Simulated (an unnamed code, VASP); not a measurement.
One calculation of NbH2, two programs

```
Nb H
1.0
     0.00000    2.28150    2.28150
     2.28150    0.00000    2.28150
     2.28150    2.28150    0.00000
Nb H
1 2
Direct
  0.00000 0.00000 0.00000
  0.25000 0.25000 0.25000
  0.75000 0.75000 0.75000
```

Alike in both runs: task single point; functional PBE; k mesh 6 × 6 × 6; occupations gaussian, width 0.1 eV; no spin polarisation.

|  | VASP | unnamed code |
| --- | --- | --- |
| version | VASP 6.6.1 | unnamed code |
| potentials or method | VASP PAW PBE potentials, release 64 (Nb_sv, H) | scalar-relativistic, plane waves, PAW |
| plane-wave cutoff (eV) | 520 | 420 |
| valence electrons in the cell | 15 | 15 |

```csv
,VASP,unnamed code,unnamed code less VASP
gap on the k mesh at the Fermi level (eV),none,none,-
pressure (GPa),-1.1,-0.6,+0.46
```

A gap of «none» marks a metal or a gap that the smearing closes. With one functional, cell and mesh, what is left measures potentials, basis and numerics.

Caveats: the k mesh is coarse (spacing up to 0.40 Å⁻¹), so the values aren't converged.

Time and hardware:

|  | VASP | unnamed code |
| --- | --- | --- |
| wall time | not given | 0.29 s |
| run on | 1 core | 4 threads |
| processor | Intel Xeon Platinum 8259CL (Skylake/Cascade Lake) | Arm Neoverse V1 |
| launch command | `mpirun -np 1 vasp_std > vasp.out` | `dft run input.yaml --threads 4 --pin off --max-ram 11264MiB --backend cpu --events-out ev --progress --plain --runs-dir out` |

Each run was timed once on a shared host, so it is rough. A time includes anything else that the run computed. The unnamed code was a development build. These times show the scale of the cost.
